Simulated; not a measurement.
input.yaml

```yaml
crystal:
  lattice:
    - [3.6989236, 0.0, 0.0]
    - [0.0, 3.6989236, 0.0]
    - [0.0, 0.0, 3.6989236]
  atoms:
    - { symbol: Cu, position: [0.0, 0.5, 0.5] }
    - { symbol: Cu, position: [0.5, 0.0, 0.5] }
    - { symbol: Cu, position: [0.5, 0.5, 0.0] }
    - { symbol: Pd, position: [0.0, 0.0, 0.0] }
basis:
  ecutwfc: 500
kpoints:
  mp_grid: { grid: [12, 12, 12] }
hamiltonian:
  xc: r2scan
scf:
  occupations: { method: gaussian, width: 0.1 }
output:
  forces: true
  stress: true
  eigenvalues: true
```

It can be run as
```bash
dft run input.yaml --threads 1 --pin off --backend cpu --events-out ev --progress --plain --runs-dir out  # memory cap (--max-ram) not shown
```

These are results of an electronic-structure code, DFT r2SCAN, scalar-relativistic, plane waves, PAW, not measurements.

From the run's log, abridged (final results; tables in files aren't shown):

```
SCF 1 converged in 9 iterations: F = -26879.853328 eV  dr2 = 2.46e-8
SCF converged after 9 iterations
Free energy (F): -26879.853328 eV
Harris-Foulkes:  -26879.853328 eV  (|F-HF|=1.77e-8)
Internal energy: -26879.846533 eV  (E = F + TS)
E sigma→0 (E₀):  -26879.849930 eV
Entropy (-TS):   -0.006795 eV (-1.699 meV/atom)
Fermi energy:    17.136985 eV
--- Per-component energies (eV) ---
  E_band       = -1304.205737
  E_kinetic    = 1415.220595
  E_local      = -14118.947443  (includes V_loc(G=0)·N_el)
  E_nonlocal   = 1410.031926
  E_hartree    = 6191.701081
  E_xc         = -410.778382
  E_vxc        = -605.052482  (∫ρ·V_xc dr)
  E_paw        = -8812.672556  (= ΣΔE_a)
  E_vpaw       = -1832.734447  (= ΣTr[D̂ρ^β])
  E_aug_tail   = 0.000469  (compensation charges beyond the density's cutoff)
  E_vtau       = 43.862202  (kinetic-family band-sum trace: ∫τ·v_τ [+ j·A + Jᵃ·Aᵃ] dr)
  E_ewald      = -12553.046813
  E_core_change = -1.355411  (= ΣΔE_core)
  E_smearing   = -0.006795  (= −TS)
--- Forces (eV/Å), atoms counted from 1 ---
  atom   1  Cu     0.00000000     0.00000000     0.00000000
  atom   2  Cu     0.00000000     0.00000000     0.00000000
  atom   3  Cu     0.00000000     0.00000000     0.00000000
  atom   4  Pd     0.00000000     0.00000000     0.00000000
--- Stress (GPa, compression-positive) ---
       -3.453995       0.000000       0.000000
        0.000000      -3.453995       0.000000
        0.000000       0.000000      -3.453995
  P = ⅓ Tr σ = -3.4540 GPa (-34.540 kbar)
--- Band table (eV; the first three rows and the last of 84) ---
  k-point 0: bands = ["-98.8396", "-98.8297", "-98.8297", "-69.4382", "-54.7047", "-54.7047", "-54.7047", "-54.6461", "-54.6461", "-54.6461", "-54.6382", "-54.6382", "-54.6382", "-34.3414", "-34.3414", "-34.3414", "8.3390", "11.8838", "11.8838", "12.6342", "12.6342", "12.6342", "12.7771", "14.4016", "14.4016", "14.4016", "15.2742", "15.2742", "15.7447", "15.8951", "15.8951", "15.8951", "16.2113", "16.2113", "16.6658", "16.6658", "16.6658", "19.3728", "19.3728", "19.3728", "25.7010", "25.7978", "25.7978", "29.8007", "29.8007"]
  k-point 1: bands = ["-98.8394", "-98.8298", "-98.8297", "-69.4382", "-54.7043", "-54.7043", "-54.7040", "-54.6463", "-54.6463", "-54.6461", "-54.6390", "-54.6385", "-54.6385", "-34.3419", "-34.3414", "-34.3414", "8.4264", "11.9205", "11.9244", "12.6593", "12.6634", "12.6634", "12.8022", "14.3729", "14.4235", "14.4235", "15.2503", "15.2828", "15.7228", "15.8073", "15.8073", "15.8952", "16.1673", "16.1851", "16.5121", "16.5121", "16.6642", "18.9087", "19.6461", "19.6461", "25.7463", "25.7886", "26.3809", "29.5959", "29.7106"]
  k-point 2: bands = ["-98.8390", "-98.8303", "-98.8297", "-69.4382", "-54.7031", "-54.7031", "-54.7017", "-54.6467", "-54.6467", "-54.6462", "-54.6414", "-54.6393", "-54.6393", "-34.3434", "-34.3414", "-34.3414", "8.6857", "12.0119", "12.0404", "12.7326", "12.7507", "12.7507", "12.8767", "14.2896", "14.4890", "14.4890", "15.1811", "15.3069", "15.5343", "15.5343", "15.6546", "15.8953", "16.0339", "16.1152", "16.2139", "16.2139", "16.6597", "17.8863", "20.3189", "20.3189", "25.7618", "25.7855", "27.8662", "29.1091", "29.1939"]
  k-point 83: bands = ["-98.8329", "-98.8329", "-98.8329", "-69.4376", "-54.7366", "-54.6743", "-54.6743", "-54.6743", "-54.6656", "-54.6656", "-54.6265", "-54.6265", "-54.6265", "-34.3472", "-34.3472", "-34.3472", "11.7534", "11.7534", "11.7534", "12.8238", "14.1643", "14.1643", "14.3377", "14.3377", "14.3377", "14.4285", "14.4285", "14.4285", "15.7622", "15.7622", "15.7622", "16.1765", "16.1765", "16.1765", "16.3194", "16.3194", "16.3576", "17.0872", "17.0872", "17.0872", "22.2407", "22.2407", "22.2407", "22.9420", "37.3901"]
```

The run converged.

Run time: the r2SCAN single point behind this (4 atoms in its input) took 24 s (wall time) on one thread (processor not recorded). The program was a development build.
